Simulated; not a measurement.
## SnTe: the effect of functional

The system is SnTe.

```
Te Sn
1.0
     3.95608    0.00000    0.00000
     0.00000    3.95608    0.00000
     0.00000    0.00000    3.95608
Te Sn
1 1
Direct
  0.50000 0.50000 0.50000
  0.00000 0.00000 0.00000
```

Measurements of this composition are mostly on another form, of space group No. 225.

The cell isn't the ideal one: volume scaled by 1.04.

Alike in all runs:

- Program: an electronic-structure code
- Task: single point
- Potentials or basis: all-electron LAPW, scalar-relativistic
- Basis error allowed: 0.001 eV/atom
- k mesh: 7 × 7 × 7
- Occupations: fermi-dirac, width 0.05 eV
- Spin: no spin polarisation

```tsv
functional	cutoff	pressure (GPa)
LDA	147 eV (chosen from the basis error)	?
PBEsol	147 eV (chosen from the basis error)	-4.7
r2SCAN	146 eV (chosen from the basis error)	-2.3
```

Task: What does the run with functional LDA give?

Result: Pressure -5.6 GPa.

Runs at the PBE level aren't shown here.

Timing: 3 timed runs behind this (inputs of 2 atoms) needed 3.4 to 4.9 s of wall time each, on one thread of Intel Xeon 6975P-C (Granite Rapids). The hosts were shared, and the program was a development build.
